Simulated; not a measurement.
# NbN at 15 GPa (stress–strain coefficients): relaxed-ion elastic tensor

These are results of DFT PBE, scalar-relativistic, plane waves, PAW, not measurements. Cutoff 420 eV, 18×18×8 k-points (Γ-centred), Fermi-Dirac smearing of 0.15 eV. No spin polarisation.

The cell, relaxed at 15 GPa:
```xyz
4
Lattice="2.9420 0.0000 0.0000 -1.4710 2.5478 0.0000 0.0000 0.0000 5.4859" Properties=species:S:1:pos:R:3 pbc="T T T"
Nb    0.0000    1.6985    1.3715
Nb    1.4710    0.8493    4.1144
N     0.0000    0.0000    0.0000
N     0.0000    0.0000    2.7429
```

In a metal, frequencies and elastic constants depend on the k mesh and the smearing, soft modes and shear constants most. Other phases may be more stable at this pressure.

Task: Give the relaxed-ion elastic constants (GPa, Voigt order xx yy zz yz xz xy, on the axes of the cell above).

Result:
```
666.2 253.7 214.9   0.0   0.0   0.0
253.7 666.2 214.9   0.0   0.0   0.0
214.9 214.9 705.5   0.0   0.0   0.0
  0.0   0.0   0.0 226.5   0.0   0.0
  0.0   0.0   0.0   0.0 226.5   0.0
  0.0   0.0   0.0   0.0   0.0 206.3
```

Task: Is the crystal stable against homogeneous strain?

Result: Yes: the least eigenvalue of the tensor is 206.3 GPa.

Task: And the moduli of a polycrystal (Hill averages)?

Result: B = 378 GPa, G = 222 GPa, E = 556 GPa, ν = 0.25.

This form isn't the usual stable structure of the compound at low pressure.

Cost: 1 run of about 5.5 core-minutes, on Intel Xeon Platinum 8488C (Sapphire Rapids) (shared hosts).